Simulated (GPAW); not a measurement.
GaP:

```xyz
4
Lattice="3.8417 0.0000 0.0000 -1.9209 3.3270 0.0000 0.0000 0.0000 6.3329" Properties=species:S:1:pos:R:3 pbc="T T T"
Ga    0.0000    2.2180    0.0003
Ga    1.9209    1.1090    3.1668
P     0.0000    2.2180    2.3682
P     1.9209    1.1090    5.5346
```

Measurements of this composition are mostly on another form, of space group No. 216.

| Quantity | Value |
| --- | --- |
| Program | GPAW 26.7.0 |
| Task | relaxation of cell and atoms |
| Functional | RPBE |
| Potentials or basis | the program's PAW data sets (release 1.2.1) made for this functional |
| Cutoff | 600 eV |
| Basis | pw |
| k mesh | 6 × 6 × 3 |
| Occupations | fermi-dirac, width 0.05 eV |
| Spin | no spin polarisation |

At the start: pressure 6.7 GPa; volume 20.24 Å³/atom.

**Question.** How do energy, volume and symmetry change on relaxing?

**Answer.** Over 9 steps the energy falls by 31.7 meV/atom and the volume is 21.85 Å³/atom (+8.0 %); space group P6_3mc (No. 186, to 0.05 Å).

Step by step:
```
step  energy change (eV)  largest force (eV/Å)  pressure (GPa)  volume (Å³)
   1              0.0000                0.0170            6.72        80.94
   2             -0.0289                0.0073            5.80        81.68
   3             -0.1256                0.0324            0.47        86.85
   4             -0.1265                0.0256            0.04        87.35
   5             -0.1266                0.0178           -0.01        87.41
   6             -0.1266                0.0056           -0.03        87.44
   7             -0.1266                0.0010           -0.02        87.42
   8             -0.1266                0.0037            0.00        87.40
   9             -0.1266                0.0048            0.02        87.38
```

Final structure:
```
CELL_PARAMETERS angstrom
3.94278 0.00000 0.00000
-1.97139 3.41455 0.00000
0.00000 0.00000 6.49071
ATOMIC_POSITIONS crystal
Ga 0.33333 0.66667 0.99985
Ga 0.66667 0.33333 0.49985
P 0.33333 0.66667 0.37415
P 0.66667 0.33333 0.87415
```

Caveat: the data sets keep Ga 3d, Li 1s and Be 1s frozen, and some such compounds lay over 1.5 % in volume off other programs; the real-space grid changes only in steps as the cell moves; an odd mesh through Γ misses points on the zone boundary, where band edges often lie.

Time and hardware: the RPBE cell relaxation behind this (4 atoms in its input) took 2.2 min of wall time on one thread of Intel Xeon Platinum 8259CL (Skylake/Cascade Lake). The host was shared with other jobs, which can slow a run.
